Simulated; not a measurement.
**Calculated with an electronic-structure code: BiRh, vacancy hop by nudged elastic band**

Run with:

```bash
dft run input.yaml --threads 4 --pin off --max-ram 8192MiB --backend cpu --events-out ev --progress --plain --runs-dir out
```

The input file (plane waves):

```yaml
crystal:
  lattice:
    - [8.26167656, -5.8e-07, 0.0]
    - [-4.13083778, 7.15482207, 0.0]
    - [0.0, 0.0, 5.713954]
  atoms:
    - { symbol: Rh, position: [0.00173896, 0.00128631, 0.00105327] }
    - { symbol: Rh, position: [-4.622e-05, -0.00068289, 0.50052873] }
    - { symbol: Bi, position: [0.1658689, 0.33273011, 0.25453017] }
    - { symbol: Bi, position: [0.33302669, 0.16631372, 0.74821524] }
    - { symbol: Rh, position: [-0.00024717, 0.50121579, 0.00039113] }
    - { symbol: Rh, position: [0.00099502, 0.49922092, 0.49460601] }
    - { symbol: Bi, position: [0.16625467, 0.83199484, 0.25358592] }
    - { symbol: Rh, position: [0.50018854, -0.0003744, 0.0005044] }
    - { symbol: Rh, position: [0.49913707, -9.67e-06, 0.49739824] }
    - { symbol: Bi, position: [0.66875301, 0.33396578, 0.24000657] }
    - { symbol: Bi, position: [0.83251139, 0.16396964, 0.75106273] }
    - { symbol: Rh, position: [0.49644186, 0.49540422, -0.00321548] }
    - { symbol: Rh, position: [0.50005356, 0.5009675, 0.5002298] }
    - { symbol: Bi, position: [0.67156892, 0.83481061, 0.24300941] }
    - { symbol: Bi, position: [0.83747029, 0.66766432, 0.74734878] }
kpoints:
  mp_grid: { grid: [2, 2, 3] }
magnetization:
  spin_polarized: false
scf:
  occupations: { method: fermi_dirac, width: 0.1 }
hamiltonian:
  pseudopotentials: { kind: paw }
  xc: pbe
basis:
  ecutwfc: 420
neb:
  images: 5
  relax_end_points: true
  climbing: true
  f_tol: 0.1
  max_iterations: 40
  order_check: false
  final_atoms:
    - { symbol: Rh, position: [0.00173896, 0.00128631, 0.00105327] }
    - { symbol: Rh, position: [-4.622e-05, -0.00068289, 0.50052873] }
    - { symbol: Bi, position: [0.1658689, 0.33273011, 0.25453017] }
    - { symbol: Bi, position: [0.33302669, 0.16631372, 0.74821524] }
    - { symbol: Rh, position: [-0.00024717, 0.50121579, 0.00039113] }
    - { symbol: Rh, position: [0.00099502, 0.49922092, 0.49460601] }
    - { symbol: Bi, position: [0.16625467, 0.83199484, 0.25358592] }
    - { symbol: Rh, position: [0.50018854, -0.0003744, 0.0005044] }
    - { symbol: Rh, position: [0.49913707, -9.67e-06, 0.49739824] }
    - { symbol: Bi, position: [0.66875301, 0.33396578, 0.24000657] }
    - { symbol: Bi, position: [0.83251139, 0.16396964, 0.75106273] }
    - { symbol: Rh, position: [0.49644186, 0.49540422, -0.00321548] }
    - { symbol: Rh, position: [0.50005356, 0.5009675, 0.5002298] }
    - { symbol: Bi, position: [0.67156892, 0.83481061, 0.24300941] }
    - { symbol: Bi, position: [1.33442213, 0.66769129, 0.7516174] }
```

Origin of the cell: a database entry, scaled a little.

The cell is 2×2×1 cells of BiRh with one Bi taken out; atom 15 (Bi) hops into the empty site, 4.11 Å away before the end points are relaxed. All atoms were shaken by about 0.02 Å first.

Output (shortened):

```
Warning: neb: disabling space-group detection — the band's intermediate images generally break the endpoint symmetry, so no spatial operation reduces the k-mesh or symmetrises the density, ex […]
Pseudopotentials: kind: paw
Pseudopotential: Rh, paw, valence charge 17, recommended cutoff 420 eV (normal), Rh.paw
Pseudopotential: Bi, paw, valence charge 15, recommended cutoff 420 eV (normal), Bi.paw
Functional definition: PBE
  exchange = pbe_x(kappa = kappa, mu = beta*pi^2/3)
  correlation = pbe_c(beta = beta)
parallel-image band execution: 4 concurrent image workers
NEB image 0
Crystal: 15 atoms, lattice volume = 337.757 Å³
Basis set: ecut = 420 eV, 6601 PW (Γ), exchange–correlation on 120×120×80 points (8 copies of the dense FFT grid, shifted against one another)
Bands: 145, of which v1, the nominal top of the filled ones, is band 121 counted from 1 (120 counted from 0)
[… 6 lines left out …]
Initial density: superposition of atomic densities (neutral atoms: chi_scale 0, normalization atom), corrected by the library's trained network
Functional: x = pbe(κ = 0.804, μ = 0.219515), c = pbe(β = 0.066725)
SCF iter   1: F=—  HF=-137998.867384 eV  Δρ=4.30e-3  dr2=7.73e-2  defer=5
SCF iter   2: F=—  HF=-137998.871147 eV  Δρ=2.91e-3  dr2=5.62e-2  defer=36
SCF iter   3: F=—  HF=-137998.860182 eV  Δρ=6.45e-4  dr2=2.83e-3  defer=36
[… 2 lines left out …]
SCF iter   6: F=—  HF=-137998.860106 eV  Δρ=2.13e-5  dr2=2.14e-6  defer=27
SCF iter   7: F=—  HF=-137998.860106 eV  Δρ=5.79e-6  dr2=1.67e-7  defer=27
SCF iter   8: F=-137998.860106 eV  HF=-137998.860106 eV  Δρ=1.94e-6  dr2=1.20e-8
NEB iter   1: max|band force component| = 4.892e1 eV/Å  barrier→ = 18.9345 eV  barrier← = 18.9344 eV  Δτ_max = 0.2000 Å  (61 SCF iters)
NEB iter   2: max|band force component| = 1.655e1 eV/Å  barrier→ = 6.6476 eV  barrier← = 6.6475 eV  Δτ_max = 0.1484 Å  (40 SCF iters)
NEB iter   3: max|band force component| = 9.385e0 eV/Å  barrier→ = 4.2819 eV  barrier← = 4.2819 eV  Δτ_max = 0.1969 Å  (39 SCF iters)
NEB iter   4: max|band force component| = 3.984e0 eV/Å  barrier→ = 2.9881 eV  barrier← = 2.9880 eV  Δτ_max = 0.2000 Å  (40 SCF iters)
NEB iter   5: max|band force component| = 1.028e0 eV/Å  barrier→ = 2.6243 eV  barrier← = 2.6242 eV  Δτ_max = 0.1249 Å  (38 SCF iters)
NEB iter   6: max|band force component| = 7.541e-1 eV/Å  barrier→ = 2.4791 eV  barrier← = 2.4790 eV  Δτ_max = 0.0821 Å  (35 SCF iters)
NEB iter   7: max|band force component| = 5.673e-1 eV/Å  barrier→ = 2.4429 eV  barrier← = 2.4428 eV  Δτ_max = 0.0540 Å  (35 SCF iters)
NEB iter   8: max|band force component| = 2.694e-1 eV/Å  barrier→ = 2.4197 eV  barrier← = 2.4196 eV  CI = image 3  Δτ_max = 0.0766 Å  (35 SCF iters)
NEB iter   9: max|band force component| = 1.132e-1 eV/Å  barrier→ = 2.4023 eV  barrier← = 2.4023 eV  CI = image 3  Δτ_max = 0.0510 Å  (34 SCF iters)
NEB iter  10: max|band force component| = 9.044e-2 eV/Å  barrier→ = 2.3886 eV  barrier← = 2.3885 eV  CI = image 3  Δτ_max = 0.0734 Å  (33 SCF iters)
NEB iter  11: max|band force component| = 3.303e-1 eV/Å  barrier→ = 2.3791 eV  barrier← = 2.3790 eV  CI = image 3  Δτ_max = 0.0847 Å  (7 SCF iters)
NEB iter  12: max|band force component| = 8.920e-2 eV/Å  barrier→ = 2.3746 eV  barrier← = 2.3745 eV  CI = image 3  Δτ_max = 0.0319 Å  (35 SCF iters)
NEB iter  13: max|band force component| = 1.237e-1 eV/Å  barrier→ = 2.3708 eV  barrier← = 2.3707 eV  CI = image 3  Δτ_max = 0.0500 Å  (7 SCF iters)
NEB iter  14: max|band force component| = 1.245e-1 eV/Å  barrier→ = 2.3688 eV  barrier← = 2.3687 eV  CI = image 3  Δτ_max = 0.0250 Å  (35 SCF iters)
NEB iter  15: max|band force component| = 8.715e-2 eV/Å  barrier→ = 2.3664 eV  barrier← = 2.3663 eV  CI = image 3  Δτ_max = 0.0000 Å  (34 SCF iters)
--- NEB band (7 images, 15 band iterations, 508 SCF iterations, 104 more in tests of the images' electronic states and relaxations of end points) ---
  forward barrier  = 2.366419 eV
  backward barrier = 2.366330 eV
  lagrangian_above_aufbau_ev (what the smearing adds, to first order; not taken off the barriers): saddle image -0.134228 eV, end points -0.125353 and -0.125464 eV
  climbing image's point = of an order that was not read
  energies are F+E_penalty+E_count in eV, relative to image 0
  image     s (Å)  Δ vs image 0  max|band force component| (eV/Å)
      0    0.0000      0.000000                                 —
      1    0.8752      0.484717                          5.372e-2
      2    1.7507      1.887947                          6.601e-2
  *   3    2.6262      2.366419                          4.488e-2
      4    3.5016      1.817654                          8.715e-2
      5    4.3766      0.376990                          3.192e-2
      6    5.2519      0.000089                                 —
```

The converged band:

| image | path over all atoms (Å) | ΔF (eV) | Bi x | y | z (Å) |
| --- | --- | --- | --- | --- | --- |
| 0 | 0.00 | 0.000 | 4.14 | 4.78 | 4.38 |
| 1 | 0.88 | 0.485 | 4.60 | 4.90 | 4.42 |
| 2 | 1.75 | 1.888 | 5.39 | 5.16 | 4.40 |
| 3 | 2.63 | 2.366 | 6.23 | 5.29 | 4.28 |
| 4 | 3.50 | 1.818 | 7.07 | 5.14 | 4.19 |
| 5 | 4.38 | 0.377 | 7.86 | 4.88 | 4.15 |
| 6 | 5.25 | 0.000 | 8.27 | 4.78 | 4.18 |

Relaxed start, forces in eV/Å:

```xyz
15
Lattice="8.262 0.000 0.000 -4.131 7.155 0.000 0.000 0.000 5.714" Properties=species:S:1:pos:R:3:forces:R:3 pbc="T T T" image=0
Rh    0.134    0.080    0.015    0.002    0.001    0.003
Rh   -0.170   -0.108    2.808   -0.002   -0.001   -0.004
Bi    0.007    2.461    1.542    0.003   -0.003    0.001
Bi    2.050    1.178    4.084   -0.002   -0.001    0.002
Rh   -2.026    3.590   -0.001    0.000    0.001   -0.002
Rh   -2.103    3.557    2.907   -0.002   -0.002   -0.001
Bi   -1.994    5.923    1.530   -0.001    0.004    0.001
Rh    4.004    0.065   -0.035   -0.003    0.005   -0.006
Rh    4.255    0.020    2.850    0.001    0.002    0.006
Bi    4.163    2.396    1.422    0.001    0.000    0.001
Bi    6.211    1.192    4.369   -0.002    0.000    0.001
Rh    2.061    3.423   -0.033    0.003   -0.005   -0.006
Rh    2.156    3.669    2.851    0.002   -0.001    0.006
Bi    1.972    5.903    1.191    0.001    0.000   -0.002
Bi    4.142    4.776    4.380    0.000   -0.002    0.001
```

Highest image (3), forces in eV/Å:

```xyz
15
Lattice="8.262 0.000 0.000 -4.131 7.155 0.000 0.000 0.000 5.714" Properties=species:S:1:pos:R:3:forces:R:3 pbc="T T T" image=3
Rh    0.087    0.137    0.098   -0.002    0.011    0.018
Rh    0.118   -0.195    2.971   -0.009    0.019   -0.013
Bi    0.154    2.422    1.662   -0.050    0.004   -0.014
Bi    2.076    1.439    4.261   -0.008   -0.014    0.040
Rh   -1.925    3.137    0.051    0.011   -0.006    0.028
Rh   -2.218    3.130    2.798    0.011    0.017   -0.002
Bi   -2.052    5.858    1.426   -0.001    0.025   -0.002
Rh    4.024   -0.151   -0.115   -0.007   -0.018   -0.013
Rh    4.085    0.162    2.738   -0.004   -0.013   -0.008
Bi    3.963    2.453    1.184   -0.006   -0.006   -0.009
Bi    6.210    0.896    4.282    0.017   -0.014    0.003
Rh    1.883    3.748   -0.049    0.014    0.003   -0.021
Rh    2.205    3.766    2.895    0.006    0.004    0.010
Bi    2.076    6.029    1.409   -0.005   -0.011    0.000
Bi    6.227    5.293    4.281    0.033   -0.002   -0.018
```

Relaxed end, forces in eV/Å:

```xyz
15
Lattice="8.262 0.000 0.000 -4.131 7.155 0.000 0.000 0.000 5.714" Properties=species:S:1:pos:R:3:forces:R:3 pbc="T T T" image=6
Rh    0.132    0.023   -0.008   -0.010    0.003   -0.001
Rh   -0.136    0.069    2.876    0.000    0.002    0.000
Bi    0.032    2.400    1.418   -0.008   -0.004    0.003
Bi    2.080    1.192    4.176   -0.007    0.000    0.002
Rh   -1.980    3.672   -0.008    0.004   -0.007   -0.003
Rh   -2.068    3.421    2.878    0.001   -0.005   -0.001
Bi   -2.165    5.900    1.660    0.003    0.007   -0.003
Rh    3.947   -0.107    0.038    0.010    0.001   -0.013
Rh    4.270    0.072    2.830    0.006   -0.002    0.004
Bi    4.137    2.458    1.306    0.002    0.001    0.004
Bi    6.179    1.178    4.478   -0.006   -0.004    0.000
Rh    2.032    3.550   -0.065    0.001    0.003   -0.004
Rh    2.102    3.597    2.842    0.003    0.004    0.004
Bi    2.136    5.924    1.299    0.004    0.006    0.004
Bi    8.273    4.776    4.183   -0.003   -0.006    0.003
```

Barrier of this path: 2.37 eV forwards, 2.37 eV backwards, after 15 band iterations.

Caveats: no moments, though an odd count or open d shells may carry them; no spin-orbit coupling, though heavy elements are present; the k mesh is coarse if the cell is a metal; a small cell with a neutral vacancy and no spin, whose shape can make like sites unlike; the cell is held at a rescaled volume, and strain moves barriers; the hop was drawn among near neighbours and need not be the easiest path; few images and a loose tolerance, and neither the top nor the ends were tested for their order.

Time: 20 min on 4 threads of Arm Neoverse V1 (shared host), peak memory 3 GiB, from the program's own first density.
